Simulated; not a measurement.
Li₃SbS₄ — ¹²¹Sb nuclear quadrupole resonance

Cell: a computed structure from the Materials Project (it need not be an observed phase).

Space group Pmn2_1 (No. 31); a = 7.9603, b = 6.8495, c = 6.4136 Å.

```csv
site,Wyckoff,site symmetry,x,y,z
Li1,2a,m..,0.0000,0.1562,0.5035
Li2,4b,1,0.2451,0.3251,0.9965
Sb,2a,m..,0.0000,0.8264,0.9953
S9,2a,m..,0.0000,0.1484,0.1192
S10,2a,m..,0.0000,0.8202,0.6290
S11,4b,1,0.2414,0.6650,0.1156
```

One atom of each set is listed.

Computed with an electronic-structure code: DFT, PBE, plane waves and PAW, scalar-relativistic, 420 eV cutoff, Γ-centred 4×4×5 k-points, Fermi–Dirac smearing 0.02 eV.

¹²¹Sb: I = 5/2, Q = -543.0 mb (year-2017 value). Static lattice, zero field.

(1) The simulated lines lie at 1.46, 2.89 MHz. What are |C_Q|, η and |V_zz| at Sb?

Answers

(1) For I = 5/2 and η = 0 the lines are 3|C_Q|/20 and twice that; η pulls their ratio below 2. Here |C_Q| = 9.65 MHz, η = 0.10 and |V_zz| = 0.73 × 10²¹ V/m². The calculation gives V_zz positive; the lines don't show the sign. The site has 4 S at 2.34–2.35 Å.

The largest force is 0.3 eV/Å, so the atoms aren't at the calculated equilibrium and relaxing them would move these values. Without spin–orbit coupling (the program notes it for Sb) the gradients can shift by some per cent, and by up to a factor of two, as the program warns. With these PAW files V_zz is typically within 2 to 3 % of all-electron values, but misses above 10 % occur on Sb.

Time and hardware: the run behind this (16 atoms in its input) took 90 s on one thread of Arm Neoverse V1. Command: `dft run input.yaml --threads 1 --pin off --max-ram 2560MiB --backend cpu --events-out ev --progress --plain --runs-dir out`. The host was shared with other jobs. The program was a development build.
